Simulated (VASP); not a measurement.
Write the native input for VASP 6.6.1 that does the following.

- Task: single point
- Functional: PBE
- Potentials or basis: VASP PAW PBE potentials, release 64 (In_d, Pd)
- Cutoff: 520 eV
- k mesh: 4 × 4 × 2
- Occupations: gaussian, width 0.1 eV
- Spin: no spin polarisation
- Dipole correction: no
- Further INCAR settings: ALGO = Fast; EDIFF = 1e-07; NBANDS = 78

The structure of InPd2 lies in POSCAR:

```
InPd2
1.0
    5.6863733700      0.0000000000      0.0000000000
    0.0000000000      4.2205920500      0.0000000000
    0.0000000000      0.0000000000      8.3060924500
In Pd
4 8
Direct
    0.8246431500      0.2500000000      0.5995031200
    0.1753568500      0.7500000000      0.4004968800
    0.3246431500      0.2500000000      0.9004968800
    0.6753568500      0.7500000000      0.0995031200
    0.9284505600      0.2500000000      0.2689688100
    0.0715494400      0.7500000000      0.7310311900
    0.4284505600      0.2500000000      0.2310311900
    0.5715494400      0.7500000000      0.7689688100
    0.6553370300      0.7500000000      0.4272902400
    0.3446629700      0.2500000000      0.5727097600
    0.1553370300      0.7500000000      0.0727097600
    0.8446629700      0.2500000000      0.9272902400
```

The cell comes from a database or a generator and needn't be the stable form of this composition.

These files were run (other wordings do the same):

INCAR

```
PREC     = Accurate       # precision mode
ENCUT    = 520            # plane-wave cutoff, eV
EDIFF    = 1E-7           # SCF threshold, eV
ISMEAR   = 0              # smearing method
SIGMA    = 0.1            # smearing width, eV
LREAL    = False          # projectors in reciprocal space
LASPH    = True           # aspherical terms in the spheres
NELM     = 100            # most SCF steps
ALGO     = Fast           # electronic algorithm
ISIF     = 2              # what is computed and relaxed
LWAVE    = False          # write WAVECAR
LCHARG   = True           # write CHGCAR
GGA      = PE             # functional
LELF     = True           # ELF
LVHAR    = True         
NBANDS   = 78             # bands
```

KPOINTS

```
Automatic mesh
0
Gamma
  4 4 2
```

Potentials or basis: VASP PAW PBE potentials, release 64 (In_d, Pd).

Launch:

```sh
$ cat potpaw_PBE.64/In_d/POTCAR potpaw_PBE.64/Pd/POTCAR > POTCAR
$ mpirun -np 1 vasp_std > vasp.out
```

It gave:

```
Pressure               : 3.6 GPa
Largest force          : 0.048 eV/Å
Band gap on the k mesh : none (metal or under the smearing width)
```

Caveat: the k mesh is coarse (spacing up to 0.38 Å⁻¹), so the values aren't converged.

Wall time 4.9 min on 1 thread of AMD EPYC 9R45 (Zen 5), with other jobs on the host, peak memory 0.36 GiB.
